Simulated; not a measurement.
Single points with r2SCAN, PAW, spin-restricted, at the geometries given.

Problem. Rank them by pressure, from most stretched to most compressed.
A.
NaCl (500 eV, 8×8×8 mesh on the cell that ran, as a rule the primitive one, fermi-dirac 0.1373 eV)
Space group Fm-3m (No. 225). a = 5.731 Å, b = 5.731 Å, c = 5.731 Å, α = 90.00°, β = 90.00°, γ = 90.00°
| atom | site | symmetry | x | y | z |
| --- | --- | --- | --- | --- | --- |
| Na | 4a | m-3m | 0.0000 | 0.0000 | 0.0000 |
| Cl | 4b | m-3m | 0.5000 | 0.0000 | 0.0000 |
B.
ScCuO2 (500 eV, 9×9×3 mesh on the cell that ran, as a rule the primitive one, fermi-dirac 0.0678 eV)
Space group P6_3/mmc (No. 194). a = 3.265 Å, b = 3.265 Å, c = 11.466 Å, α = 90.00°, β = 90.00°, γ = 120.00°
```csv
atom,site,symmetry,x,y,z
Sc,2a,-3m.,0.0000,0.0000,0.0000
O,4f,3m.,0.3333,0.6667,0.0894
Cu,2c,-6m2,0.3333,0.6667,0.2500
```
C.
KZnP (500 eV, 7×7×3 mesh on the cell that ran, as a rule the primitive one, fermi-dirac 0.1 eV)
```
P Zn K
1.0
     2.07699    3.59746    0.00000
    -2.07699    3.59746    0.00000
     0.00000    0.00000   10.29864
P Zn K
2 2 2
Direct
  0.33330 0.33340 0.25000
  0.66660 0.66670 0.75000
  0.33330 0.33340 0.75000
  0.66660 0.66670 0.25000
  0.00000 0.00000 0.00000
  0.00000 0.00000 0.50000
```

Solution. B (-5.6 GPa), C (-2.6 GPa), A (-1.5 GPa).

Origins: KZnP, a database entry at a rescaled volume; NaCl, a database entry at a rescaled volume; ScCuO2, a database entry at a rescaled volume.

Timing: 3 timed runs behind this (inputs of 2 to 8 atoms) needed 10 to 87 s of wall time each, on one thread (processor not recorded). The program was a development build.
